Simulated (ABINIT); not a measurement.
## HgS: optical spectrum with PBEsol

The system is HgS.

```
Hg S
1.0
     0.00000    2.93755    2.93755
     2.93755    0.00000    2.93755
     2.93755    2.93755    0.00000
Hg S
1 1
Cartesian
  0.0000 0.0000 0.0000
  4.4063 4.4063 4.4063
```

Measurements of this composition are mostly on another form, of space group No. 152.

The cell isn't the ideal one: cell relaxed at zero pressure by an earlier run.

| Quantity | Value |
| --- | --- |
| Program | ABINIT 10.8.3 (patched build) |
| Task | optical spectrum |
| Functional | PBEsol |
| Potentials or basis | PseudoDojo NC SR PBEsol v0.4.1 standard |
| Cutoff | 898 eV |
| k mesh | 6 × 6 × 6, with 4 shifts |
| Occupations | fermi-dirac, width 0.05 eV |
| Spin | no spin polarisation |
| Cutoff smearing ecutsm (Ha) | 0.5 |
| Bands in the sums | 19 |
| Broadening (eV) | 0.15 |
| Scissor shift (eV) | 0 |
| Tensor components | [11] |

```json
{
  "Pressure": "0.0 GPa"
}
```

Dielectric function (mean over the directions given):
| energy (eV) | real part | imaginary part |
| --- | --- | --- |
| 0.33 | 14.58 | 3.19 |
| 1.31 | 11.89 | 2.96 |
| 2.29 | 9.51 | 3.91 |
| 3.37 | 4.54 | 4.83 |
| 4.35 | 4.12 | 4.49 |
| 5.44 | 4.43 | 8.79 |
| 6.42 | 2.98 | 6.19 |
| 7.51 | 0.05 | 6.36 |
| 8.49 | -1.46 | 3.38 |
| 9.58 | -1.20 | 3.18 |
| 10.56 | -1.07 | 1.63 |
| 11.65 | -0.56 | 1.45 |
| 12.63 | -0.35 | 1.59 |
| 13.71 | -0.57 | 0.98 |
| 14.69 | -0.26 | 0.88 |
| 15.78 | 0.02 | 0.68 |
| 16.76 | 0.18 | 0.66 |
| 17.85 | 0.38 | 0.93 |
| 18.83 | -0.17 | 0.84 |
| 19.92 | 0.00 | 0.54 |

It took 2.8 min on 1 thread of Intel(R) Xeon(R) Platinum 8488C (Sapphire Rapids), with other jobs on the host, peak memory 1.1 GiB.

Caveat: the intraband (Drude) term is left out; spectra need much finer meshes, so this one isn't converged; independent-particle spectra lack excitons. Spin-orbit coupling is left out, which matters for the levels of Hg.
